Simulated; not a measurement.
# RhPb: structures and pressure

These are results of DFT PBE, scalar-relativistic, plane waves, PAW, not measurements. Settings: cutoff 420 eV, Γ-centred meshes no coarser than 0.19 Å⁻¹ for metals and 0.3 Å⁻¹ for insulators (2π included), Gaussian smearing.

Temperature and zero-point effects are left out. Only the structures computed here compete, so a lower one can exist. For metals, differences of a few meV/atom aren't resolved. Spin–orbit coupling is left out.  Against the elements the lowest lies at -0.07 eV/atom.

3 of the 3 relaxed structures, chosen for unlike contacts. Contacts of a pair count up to 1.25 times its shortest distance.

| cell | type or group | contacts | shortest Rh–Pb (Å) | V (Å³/atom) | gap on mesh (eV) | ΔE (meV/atom) |
| --- | --- | --- | --- | --- | --- | --- |
| A | CoSn (Rh on Co sites) | Rh: 4 Rh + 6 Pb; Pb: 6 Rh + 10 Pb | 2.80 | 21.57 | 0.00 | 0 |
| B | caesium chloride | Rh: 6 Rh + 8 Pb; Pb: 8 Rh + 6 Pb | 2.93 | 19.31 | 0.00 | 203 |
| C | NaTl (B32) | Rh: 4 Rh + 10 Pb; Pb: 10 Rh + 4 Pb | 2.97 | 20.20 | 0.00 | 428 |

With H = E + PV at fixed volumes, which structure takes over first under pressure?

Enthalpies over A in meV/atom, with 1 GPa Å³ = 6.24 meV:

```json
{"P (GPa)": "0", "B": "203", "C": "428"}
{"P (GPa)": "7", "B": "104", "C": "368"}
{"P (GPa)": "23", "B": "-121", "C": "232"}
```

B (caesium chloride) crosses zero first, at 203 / (6.24 × 2.26) = 14 GPa. This holds only while the pressure stays small beside the bulk moduli; compression, and phases that weren't computed, would shift it.

Timing: 8 of the runs behind this took 2.7 to 74 s of wall time each (median 20 s), on 1 to 4 threads of Arm Neoverse V1 or Intel Xeon 6975P-C (Granite Rapids), where recorded. Launch command of the longest: `dft run input.yaml --threads 1 --pin off --max-ram 2560MiB --backend cpu --events-out ev --progress --plain --runs-dir out`. Some hosts were shared, so the times are rough. The program was a development build.
